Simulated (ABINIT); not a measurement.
# ZrS: single point with PBEsol

Crystal: ZrS.

```
Zr S
1.0
     0.00000    2.62500    2.62500
     2.62500    0.00000    2.62500
     2.62500    2.62500    0.00000
Zr S
1 1
Direct
  0.00000 0.00000 0.00000
  0.50000 0.50000 0.50000
```

```yaml
Program: ABINIT 10.8.3 (patched build)
Task: single point
Functional: PBEsol
Potentials_or_basis: JTH PAW PBE v2.0
Cutoff: 544 eV
k_mesh: 7 × 7 × 7
Occupations: fermi-dirac, width 0.05 eV
Spin: no spin polarisation
Fine-grid_cutoff: 1088.46 eV
Exchange_and_correlation_inside_the_PAW_spheres: full angular mesh (pawxcdev 0, this build's default; the released program takes 1)
```

* Pressure: -6.6 GPa
* Band gap on the k mesh: none (metal or under the smearing width)
* Valence electrons inside the program's atomic spheres: Zr 9.05; S 3.67

Levels at points of the mesh, in eV from the Fermi level:
| k point | band 6 | band 7 | band 8 | band 9 | band 10 | band 11 | band 12 | band 13 |
| --- | --- | --- | --- | --- | --- | --- | --- | --- |
| (0.00, 0.00, 0.00) | -3.47 | -3.47 | -3.47 | -1.35 | -1.35 | -1.35 | -0.68 | -0.68 |

It took 11 s on 1 thread of Arm Neoverse V2, with other jobs on the host, peak memory 0.1 GiB.

Caveat: the PAW data sets were made with another functional, which shifts forces and pressure a little.
